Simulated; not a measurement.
## SnO2: the effect of functional

SnO2:

```
CELL_PARAMETERS angstrom
1.64881 0.95194 4.89475
-1.64881 0.95194 4.89475
0.00000 -1.90388 4.89475
ATOMIC_POSITIONS crystal
Sn 0.50000 0.50000 0.50000
O 0.76283 0.76283 0.76283
O 0.23717 0.23717 0.23717
```

Measurements of this composition are mostly on another form, of space group No. 136.

The cell isn't the ideal one: volume scaled by 1.06.

Alike in all runs:

* Program: an electronic-structure code
* Task: single point
* Potentials or basis: all-electron LAPW, scalar-relativistic
* Cutoff: 338 eV (chosen from the basis error)
* Basis error allowed: 0.002 eV/atom
* k mesh: 10 × 10 × 10
* Occupations: fermi-dirac, width 0.05 eV
* Spin: no spin polarisation

| functional | gap on the mesh (eV) | pressure (GPa) | largest force (eV/Å) |
| --- | --- | --- | --- |
| LDA | ? | ? | ? |
| PBEsol | 1.53 | -11.8 | 0.92 |
| r2SCAN | 2.05 | -14.0 | 1.18 |

Problem. What does the run with functional LDA give?

Solution. gap on the mesh 1.44 eV; pressure -15.3 GPa; largest force 1.18 eV/Å.

Caveats: spin-orbit coupling is left out, which moves the levels of the heavy elements; forces of over 1 eV/Å show positions far from the minimum, so gaps and moduli don't describe the material at rest (some runs).

A k mesh can miss the band edges.

Wall time of the runs with 3 atoms in the input: PBEsol single point, 18 s; LDA single point, 25 s; r2SCAN single point, 29 s. They ran on 2 threads of Intel Xeon at 2.7 GHz. This isn't a like-for-like benchmark. The hosts were shared, so the times are rough. The program was a development build.
